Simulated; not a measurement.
**PbI2: the band gap up the ladder of functionals**

An exercise on one series of results from a longer session: the logs are not shown, and one member is left open.

Code: an electronic-structure code. PAW datasets, plane waves. Calculated at 0 K for a non-magnetic cell.

## The system as given

The cell was relaxed beforehand with r2SCAN+rVV10.

Space group P6_3mc (No. 186), hexagonal; conventional cell a = 4.562 Å, c = 14.116 Å, 42.41 Å³ an atom. Near Pb stand 6 I at 3.24 Å; near I stand 3 Pb at 3.24 Å.

As a file:

```
CELL_PARAMETERS angstrom
4.56250 0.00000 0.00000
-2.28125 3.95124 0.00000
0.00000 0.00000 14.11573
ATOMIC_POSITIONS crystal
Pb 0.66667 0.33333 0.50002
Pb 0.33333 0.66667 0.00002
I 0.66667 0.33333 0.86680
I 0.00000 0.00000 0.13318
I 0.00000 0.00000 0.63318
I 0.33333 0.66667 0.36680
```

The first run:

File input.yaml:

```yaml
crystal:
  lattice:
    - [4.5624980549, 0.0, 0.0]
    - [-2.2812490274, 3.9512392203, 0.0]
    - [0.0, 0.0, 14.1157324752]
  atoms:
    - { symbol: Pb, position: [0.6666666667, 0.3333333333, 0.5000190122] }
    - { symbol: Pb, position: [0.3333333333, 0.6666666667, 1.90122e-05] }
    - { symbol: I, position: [0.6666666667, 0.3333333333, 0.866803733] }
    - { symbol: I, position: [0.0, 0.0, 0.1331782548] }
    - { symbol: I, position: [0.0, 0.0, 0.6331782548] }
    - { symbol: I, position: [0.3333333333, 0.6666666667, 0.366803733] }
kpoints:
  mp_grid: { grid: [6, 6, 2] }
  band_path:
    path:
      - [[0.0, 0.0, 0.0], [0.5, -2.056577307773e-17, -2.259997495469e-36], [0.3333333333333, 0.3333333333333, -4.519994990937e-36], [0.0, 0.0, 0.0], [0.0, 1.696558829382e-53, 0.5], [0.5, -2.056577307773e-17, 0.5], [0.3333333333333, 0.3333333333333, 0.5], [0.0, 1.696558829382e-53, 0.5]]
      - [[0.5, -2.056577307773e-17, 0.5], [0.5, -2.056577307773e-17, -2.259997495469e-36]]
      - [[0.3333333333333, 0.3333333333333, 0.5], [0.3333333333333, 0.3333333333333, -4.519994990937e-36]]
    npoints: 10
hamiltonian:
  xc: pbe
scf:
  occupations: { method: fermi_dirac, width: 0.02 }
  n_extra_bands: 5
output:
  forces: true
  stress: true
  eigenvalues: true
```

Run with:

```sh
> dft run input.yaml --threads 2 --pin off --max-ram 29491MiB --backend cpu --events-out ev --progress --plain --runs-dir out
```

Among the steps run: Band structure with PBE; Single point with r2SCAN; HSE06; PBE+SOC at the same geometry; Single point with PBE0; LDA at the same geometry; Single point with DDH-PBE0; Hartree-Fock.

One table of the session follows, with a row left open; its other results are not shown here.

| level | gap (eV) |
| --- | --- |
| PBE | 2.23 |
| r2SCAN | 2.63 |
| HSE06 | 2.94 |
| PBE+SOC | 1.43 |
| PBE0 | 3.57 |
| LDA | ? |
| DDH-PBE0 | 3.11 |
| Hartree-Fock | 8.09 |

Estimate the missing values for LDA.

**Answer.** gap (eV): 2.05. In the column «gap (eV)» it lies between PBE+SOC (1.43) and PBE (2.23).

PBE+SOC gives the least gap, 1.43 eV, and Hartree-Fock the largest, 8.09 eV. PBE reaches 76 % of the HSE06 value, and r2SCAN 90 %. PBE0 lies 0.64 eV above HSE06, which differs from it by screening the long-range exchange.

Caveats from the session: Warnings in the runs' records: stress scf threshold loose, stress exchange threshold loose.

Cost: 8 timed runs behind this (inputs of 6 atoms) took 5.6 s to 2.7 min of wall time each (median 55 s), on 2 threads of AMD EPYC 7R13 (Zen 3), plus one NVIDIA H100 GPU for 5 of the runs. Among them: LDA single point, 7.9 s on 2 threads; r2SCAN single point, 19 s on 2 threads; PBE band structure, 25 s on 2 threads; PBE0 single point, 85 s on one NVIDIA H100 GPU, with 2 threads; HSE06 single point, 91 s on one NVIDIA H100 GPU, with 2 threads. This isn't a like-for-like benchmark. The hosts were shared, and the program was a development build.
